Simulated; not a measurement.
# How far is PAW off for TaS2?

```xyz
6
Lattice="3.2809 0.0000 0.0000 -1.6404 2.8413 0.0000 0.0000 0.0000 12.0970" Properties=species:S:1:pos:R:3 pbc="T T T"
Ta    0.0000    0.0000    3.0242
Ta    0.0000    0.0000    9.0727
S     0.0000    1.8942    1.4662
S     1.6404    0.9471    7.5147
S     0.0000    1.8942    4.5823
S     1.6404    0.9471   10.6308
```

Atoms are numbered in the order listed.

The cell is COD entry 9007815, as deposited and not checked against the literature; nothing was relaxed. The listed cell was then made from it by scaling, straining or moving an atom.

No spin–orbit coupling, which matters for the heavy atoms here.

All numbers are computed: DFT, PBEsol, PAW with the program's default frozen-core files, scalar-relativistic; DFT, PBEsol, all-electron PAW with datasets made for the crystal, scalar-relativistic; DFT, PBEsol, all-electron LAPW, scalar-relativistic.

For PAW: a Γ-centred 7×7×2 k mesh, Fermi–Dirac smearing of 0.01 eV, cutoff 420 eV, no spin polarisation; the PAW files were made with PBE, and the program remakes their frozen cores for this functional; the mesh is coarse along some axis. The crystal-made all-electron datasets (AE datasets) take a cutoff of 420 eV at this cell. LAPW targets a basis error of 0.5 meV/atom. The runs share mesh, smearing and spin set-up. Plane-wave (PAW) pressures include the program's estimate of the Pulay term.

Stress and pressure are positive in compression.

The change that made this cell: equal xx and yy strain of -1 %.

```
             quantity     PAW  AE datasets    LAPW
       pressure (GPa)    1.26         1.27    1.27
      stress xx (GPa)    1.45         1.47    1.47
      stress zz (GPa)    0.88         0.87    0.87
force on S3, z (eV/Å)  -0.060       -0.057  -0.057
```

PAW's pressure differs from the LAPW value by about 0.01 GPa or less. Datasets made for the crystal and LAPW share parts of one code, so their agreement isn't an independent check.

Time and hardware: 3 timed runs behind this (inputs of 6 atoms) took 3.2 to 66 s of wall time each, on 2 threads of Arm Neoverse V1. Launch command: `dft run input.yaml --threads 2 --pin off --max-ram 8192MiB --backend cpu --events-out ev --progress --plain --runs-dir out`. The hosts were shared with other jobs. The program was a development build.
